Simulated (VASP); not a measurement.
Crystal: HgF2.

```
Hg F
1.0
     0.00000    2.77000    2.77000
     2.77000    0.00000    2.77000
     2.77000    2.77000    0.00000
Hg F
1 2
Direct
  0.00000 0.00000 0.00000
  0.75000 0.75000 0.75000
  0.25000 0.25000 0.25000
```

* Program: VASP 6.6.1
* Task: single point
* Functional: PBE
* Potentials or basis: VASP PAW PBE potentials, release 64 (Hg, F)
* Cutoff: 900 eV
* k mesh: 7 × 7 × 7
* Occupations: gaussian, width 0.02 eV
* Spin: no spin polarisation

On this cell: pressure 6.3 GPa; largest force zero by symmetry; band gap on the k mesh 0.91 eV, direct.

The same run follows on a disturbed copy (grid = ENCUT=900 k=7x7x7 ISMEAR=0 SIGMA=0.02 PREC=Accurate EDIFF=1e-08 LREAL=False ADDGRID=False LASPH=True; atoms moved at random, drawn with an rms of 0.1 Å):

```
Hg F
1.0
     0.00000    2.77000    2.77000
     2.77000    0.00000    2.77000
     2.77000    2.77000    0.00000
Hg F
1 2
Direct
  0.96034 0.99929 0.02204
  0.74400 0.71858 0.76029
  0.27135 0.26468 0.24450
```

**Question.** What does the disturbed cell give?

**Answer.** The energy moves by +43.3 meV/atom; pressure 8.4 GPa; largest force 1.031 eV/Å; band gap on the k mesh 0.78 eV, direct.

Forces on the atoms (eV/Å):
```
Hg  -0.676  0.562  0.539
F    0.391 -0.101  0.306
F    0.286 -0.461 -0.845
```

Stress tensor (GPa, compression positive):
```
 8.20 -1.96 -1.30
-1.96  7.98  0.21
-1.30  0.21  8.95
```

Caveats: spin-orbit coupling is left out, which moves the levels of the heavy elements.

Run times: of two timed runs behind this (PBE single point; inputs of 3 atoms), the shorter needed 45 s of wall time and the longer 4.8 min, on one MPI rank of Intel Xeon Platinum 8375C (Ice Lake). Launch command: `mpirun -np 1 vasp_std > vasp.out`. The hosts were shared with other jobs.
